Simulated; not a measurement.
**Field gradients of Sr4Ti3O10 from run to run**

Cell of run 1: a computed structure from the Materials Project (it need not be an observed phase), atoms as given.

Space group I4/mmm (No. 139); a = 3.9107, c = 28.1832 Å.

```
site  Wyckoff  site symmetry       x       y       z
 Sr1       4e            4mm  0.0000  0.0000  0.5685
 Sr3       4e            4mm  0.0000  0.0000  0.2976
 Ti5       2a          4/mmm  0.0000  0.0000  0.0000
 Ti6       4e            4mm  0.0000  0.0000  0.8599
  O8       8g           2mm.  0.0000  0.5000  0.1389
  O9       4e            4mm  0.0000  0.0000  0.7906
 O11       4c           mmm.  0.5000  0.0000  0.0000
 O13       4e            4mm  0.0000  0.0000  0.0695
```

One atom of each set is listed; the run and its k-mesh use a cell of 17 atoms with edges of 14.36, 14.36, 14.36 Å.

All runs are DFT with the program (plane waves and PAW, scalar-relativistic unless spin–orbit coupling is named, Γ-centred meshes, Fermi–Dirac smearing where given) in this cell.

Run 1: PBE, gradients read without the response of the cores, atoms as given; 420 eV, 8×8×8 k-points, smearing 0.02 eV.
Run 2: r2SCAN, gradients read without the response of the cores, atoms as given; 500 eV, 8×8×8 k-points, smearing 0.02 eV.
Run 3: LDA, gradients read without the response of the cores, atoms as given; 420 eV, 8×8×8 k-points, smearing 0.02 eV; the PAW files are those made for PBE.

```tsv
run	Sr3 V_zz (η)	O8 V_zz (η)	O9 V_zz (η)	O11 V_zz (η)	O13 V_zz (η)
1	-4.40 (0.00)	1.42 (0.54)	-0.67 (0.00)	1.39 (0.28)	1.41 (0.00)
```

The results of the other runs, out of order. V_zz in 10²¹ V/m²; 5 of the 8 sets of like atoms are followed.

```json
{"result": "A", "Sr3 V_zz (η)": "-4.57 (0.00)", "O8 V_zz (η)": "1.73 (0.43)", "O9 V_zz (η)": "-0.49 (0.00)", "O11 V_zz (η)": "1.70 (0.23)", "O13 V_zz (η)": "1.72 (0.00)"}
{"result": "B", "Sr3 V_zz (η)": "-4.48 (0.00)", "O8 V_zz (η)": "1.09 (0.70)", "O9 V_zz (η)": "-0.96 (0.00)", "O11 V_zz (η)": "1.05 (0.38)", "O13 V_zz (η)": "1.08 (0.00)"}
```

**Question.** Which result belongs to which run?

**Answer.** A is run 2, B is run 3.

Without spin–orbit coupling (the program notes it for Sr) the gradients can shift by some per cent, and by up to a factor of two, as the program warns. The cell isn't the equilibrium one in run 3 (calculated pressure -8 GPa), and the entry's cell may itself be off.

Cost: 3 timed runs behind this (inputs of 17 atoms) took 74 s to 2.5 min of wall time each, on one thread of Intel Xeon Platinum 8259CL (Skylake/Cascade Lake). Launch command: `dft run input.yaml --threads 1 --pin off --max-ram 3072MiB --backend cpu --events-out ev --progress --plain --runs-dir out`. The hosts were shared, so the times are rough. The program was a development build.
